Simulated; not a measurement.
Li2Se: stiffness from a series of strains

```xyz
3
Lattice="0.0000 3.0025 3.0025 3.0025 0.0000 3.0025 3.0025 3.0025 0.0000" Properties=species:S:1:pos:R:3 pbc="T T T"
Li    1.5012    1.5012    1.5012
Li    4.5038    4.5038    4.5038
Se    0.0000    0.0000    0.0000
```

Atoms are numbered in the order listed.

The geometry is COD entry 1011373, unchecked; take it as a test cell.

Method: DFT, LDA, all-electron LAPW, scalar-relativistic.

The runs use a Γ-centred 9×9×9 k mesh, Fermi–Dirac smearing of 0.03 eV, basis error target 1 meV/atom, no spin polarisation.

The strain is applied along the Cartesian axes of the cell as listed (the other components stay zero). Fractional coordinates are held (clamped ions).

σ is the change of stress from the unstrained cell, whose pressure is -2.58 GPa (positive in compression); in σ tension is positive, so slopes are stress–strain coefficients at that pressure.

Only quantities that a quadratic follows smoothly over the whole series are listed; rougher ones are left out.

```tsv
εzz	σzz (GPa)	σxx (GPa)
-0.0200	-1.27	-0.25
0.0000	0.00	0.00
0.0100	0.61	0.11
0.0200	1.20	0.20
```

Q: Fit the series and read off the stiffness at zero strain.

A: Least-squares fits y = p0 + p1 x + p2 x² to the rows give σzz (GPa): p1 = 61.8, p2 = -89; σxx (GPa): p1 = 11.3, p2 = -66. So C11 = 62 GPa and C12 = 11 GPa, which gives B = (C11 + 2 C12)/3 = 28 GPa.

Q: One run, at εzz = -0.0100, is withheld. Predict its row.

A: The fits give -0.63, -0.12; the run gave -0.62, -0.12.

Run times: 5 timed runs behind this (inputs of 3 atoms) needed 9.5 to 12 s of wall time each (median 11 s), on one thread of Arm Neoverse V2. Launch command: `dft run input.yaml --threads 1 --pin off --max-ram 4096MiB --backend cpu --events-out ev --progress --plain --runs-dir out`. The hosts were shared with other jobs. The program was a development build.
